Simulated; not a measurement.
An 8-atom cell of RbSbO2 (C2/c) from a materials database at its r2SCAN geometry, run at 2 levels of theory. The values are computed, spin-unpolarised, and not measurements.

The r2SCAN input:
```yaml
crystal:
  lattice:
    - [3.9983457809, -4.5153261429, -0.005302552]
    - [3.9983457809, 4.5153261429, -0.005302552]
    - [-3.0657673181, 0.0, 4.6783066074]
  atoms:
    - { symbol: Rb, position: [0.6417358672, 0.3582641328, 0.75] }
    - { symbol: Rb, position: [0.3582641328, 0.6417358672, 0.25] }
    - { symbol: Sb, position: [0.9108453267, 0.0891546733, 0.25] }
    - { symbol: Sb, position: [0.0891546733, 0.9108453267, 0.75] }
    - { symbol: O, position: [0.7772680858, 0.8714595615, 0.7900641137] }
    - { symbol: O, position: [0.1285404385, 0.2227319142, 0.7099358863] }
    - { symbol: O, position: [0.8714595615, 0.7772680858, 0.2900641137] }
    - { symbol: O, position: [0.2227319142, 0.1285404385, 0.2099358863] }
kpoints:
  mp_grid: { grid: [6, 6, 6] }
  band_path:
    path:
      - [0.0, 0.0, 0.0]
      - [0.0, 0.0, 0.5]
      - [-0.3480610222, 0.3480610222, 0.5]
      - [-0.6519389778, -0.3480610222, 0.5]
      - [-0.5, -0.5, 0.5]
      - [-0.5, 0.5, 0.0]
      - [-0.5, 0.0, 0.5]
      - [-0.5, 0.0, 0.0]
      - [0.375, -0.375, 0.0]
    npoints: 1
hamiltonian:
  xc: r2scan
scf:
  occupations: { method: fixed }
  n_extra_bands: 6
output:
  forces: true
  stress: true
  eigenvalues: true
```

Main results, then, where recorded, the levels near the gap in eV from the Fermi energy (columns number the bands from 0), one row a point of the path (Γ, A, I₂, I, M₂, Y, L₂, V₂, Γ–Y (0.75)):
```
Crystal: 8 atoms, lattice volume = 168.776 Å³
Symmetry: 4 space group operations
Space group: C2/c (ITA 15)
```
```
Basis set: ecut = 500 eV, 4273 PW (Γ)
Bands: 42, of which v1, the nominal top of the filled ones, is band 36 counted from 1 (35 counted from 0)
k-points: 68 of 216
Free energy (F): -21831.245074 eV
Fermi energy:    5.872148 eV
--- Forces (eV/Å), atoms counted from 1 ---
  atom   1  Rb      0.00000      0.00361      0.00000
  atom   2  Rb      0.00000    -0.00361      0.00000
  atom   3  Sb      0.00000    -0.00332      0.00000
  atom   4  Sb      0.00000      0.00332      0.00000
  atom   5  O     -0.00084      0.00106    -0.00197
  atom   6  O       0.00084      0.00106      0.00197
  atom   7  O     -0.00084    -0.00106    -0.00197
  atom   8  O       0.00084    -0.00106      0.00197
--- Stress (GPa, compression-positive) ---
        0.012526       0.000000      -0.015740
        0.000000      -0.007814       0.000000
       -0.015734       0.000000       0.021400
  P = ⅓ Tr σ = 0.0087 GPa (0.087 kbar)
```
```tsv
band_33	band_34	band_35	band_36	band_37	band_38
-1.600	-1.463	-0.098	4.507	4.614	5.726
-1.697	-0.942	-0.942	4.923	4.923	5.029
-1.592	-0.870	-0.870	3.991	3.991	5.042
-1.592	-0.870	-0.870	3.991	3.991	5.042
-1.578	-0.851	-0.851	3.819	3.819	5.025
-1.543	-1.114	-0.010	2.560	4.144	4.294
-1.676	-1.023	-0.758	3.471	4.060	5.493
-1.572	-1.221	-0.070	3.062	4.219	4.967
-1.552	-1.186	0.000	2.738	4.249	4.393
```

r2SCAN gives an indirect gap of 2.56 eV, from Γ–Y (0.75 of the way from Γ) to Y; the least direct gap is 2.57 eV at Y. Least and direct gap differ so little that the kind isn't settled.

Question: Another run on the same cell gave
```
Basis set: ecut = 420 eV, 3261 PW (Γ)
Bands: 42, of which v1, the nominal top of the filled ones, is band 36 counted from 1 (35 counted from 0)
k-points: 24 of 64
hybrid outer 1: dexx = +2.776e-2 eV, tail = 1.33e-4 eV
hybrid outer 2: dexx = +2.588e-6 eV, tail = 3.17e-8 eV, Δε = 2.44e-3 eV, ΔF = 1.54e-2 eV/Å
hybrid outer 3: dexx = +1.210e-9 eV, tail = 7.30e-10 eV, Δε = 3.49e-5 eV, ΔF = 2.09e-4 eV/Å
Free energy (F): -21787.646463 eV
Fermi energy:    5.441007 eV
--- Forces (eV/Å), atoms counted from 1 ---
  atom   1  Rb      0.00000      0.01457      0.00000
  atom   2  Rb      0.00000    -0.01457      0.00000
  atom   3  Sb      0.00000    -0.37888      0.00000
  atom   4  Sb      0.00000      0.37888      0.00000
  atom   5  O       0.15031    -0.11237      0.08110
  atom   6  O     -0.15031    -0.11237    -0.08110
  atom   7  O       0.15031      0.11237      0.08110
  atom   8  O     -0.15031      0.11237    -0.08110
--- Stress (GPa, compression-positive) ---
       -0.211069       0.000000      -0.026905
        0.000000      -0.080617       0.000000
       -0.026904       0.000000      -0.367857
  P = ⅓ Tr σ = -0.2198 GPa (-2.198 kbar)
```
```tsv
band_33	band_34	band_35	band_36	band_37	band_38
-1.922	-1.712	-0.088	5.275	5.383	6.392
-1.998	-1.022	-1.022	5.610	5.610	5.784
-1.911	-0.896	-0.896	4.711	4.711	5.711
-1.911	-0.896	-0.896	4.711	4.711	5.711
-1.899	-0.863	-0.863	4.528	4.528	5.697
-1.863	-1.254	0.000	3.232	4.781	5.007
-1.997	-1.080	-0.791	4.169	4.706	6.196
-1.888	-1.412	-0.061	3.731	4.952	5.667
-1.872	-1.347	0.012	3.417	4.901	5.113
```
Which level of theory and mesh gave it?

Answer: It is HSE06, judged by the exchange loop and the size of the gap (a near hybrid could fit too), on 4×4×4; the blocks that differ from the first input, but for the band path:
```yaml
kpoints:
  mp_grid: { grid: [4, 4, 4] }
hamiltonian:
  xc: hse06
```
HSE06 gives an indirect gap of 3.22 eV, from Γ–Y (0.75 of the way from Γ) to Y; the least direct gap is 3.23 eV at Y. Least and direct gap differ so little that the kind isn't settled. The mean stress, -0.2 GPa, is small, and the program warns that its thresholds are loose for a hybrid's stress.

The hybrids run on coarser meshes, which limits their stresses and small splittings of levels.

Totals of different functionals can't be compared.

Spin-orbit coupling is left out, which matters wherever the heavy atoms make up the band edges.

The meshes of the hybrids are coarse, so their gaps aren't converged to the digits shown.

Cost: 5 timed runs behind this (inputs of 8 atoms) took 11 s to 2.8 min of wall time each (median 33 s), on 4 threads of Arm Neoverse V2. Among them: r2SCAN single point, 17 s; r2SCAN relaxation, 48 s; HSE06 single point, 2.8 min. Launch command: `dft run input.yaml --threads 4 --pin off --max-ram 5529MiB --backend cpu --events-out ev --progress --plain --runs-dir out`. The times give a sense of scale, and aren't a controlled comparison. The hosts were shared with other jobs. The program was a development build.
